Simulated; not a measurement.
A plane-wave DFT run (scalar-relativistic PAW potentials unless the input names others): input and command.

```yaml
crystal:
  lattice:
    - [4.2134565549, 0.0, 0.0]
    - [0.0, 4.2134565549, 0.0]
    - [0.0, 0.0, 7.9548338094]
  atoms:
    - { symbol: Mo, position: [0.0, 0.0, 0.260552507] }
    - { symbol: Mo, position: [0.5, 0.0, 0.010552507] }
    - { symbol: Mo, position: [0.5, 0.0, 0.489447493] }
    - { symbol: Mo, position: [0.5, 0.5, 0.239447493] }
    - { symbol: Mo, position: [0.5, 0.5, 0.760552507] }
    - { symbol: Mo, position: [0.0, 0.5, 0.510552507] }
    - { symbol: Mo, position: [0.0, 0.5, 0.989447493] }
    - { symbol: Mo, position: [0.0, 0.0, 0.739447493] }
    - { symbol: "N", position: [0.0, 0.0, 0.0] }
    - { symbol: "N", position: [0.0, 0.5, 0.25] }
    - { symbol: "N", position: [0.5, 0.5, 0.5] }
    - { symbol: "N", position: [0.5, 0.0, 0.75] }
basis:
  ecutwfc: 420
kpoints:
  mp_grid: { grid: [8, 8, 6] }
hamiltonian:
  xc: pbesol
  pseudopotentials: { kind: paw, source: jth }
scf:
  occupations: { method: gaussian, width: 0.1 }
output:
  forces: true
  eigenvalues: true
  stress: true
```

```bash
dft run input.yaml --threads 1 --pin off --max-ram 2560MiB --backend cpu --events-out ev --progress --plain --runs-dir out
```

Abridged log:
```
Error: inconsistent input (hamiltonian.pseudopotentials.source, hamiltonian.xc, hamiltonian.pseudopotentials.xc_functional): this build's library has no table of `source: jth` for `kind: paw` and the PBEsol files: it has one for `kind: paw` and the PBE files, or for `kind: paw` and the LDA files. Leave `source` out
```

Apart from outputs and empty bands, the input differs from a reference run on usual settings in hamiltonian.pseudopotentials: not typed → {"kind": "paw", "source": "jth"}. The reference, at the same geometry (not necessarily relaxed), gave pressure 0.02 GPa, largest force 0.010 eV/Å, no gap on the mesh. The program refused this input.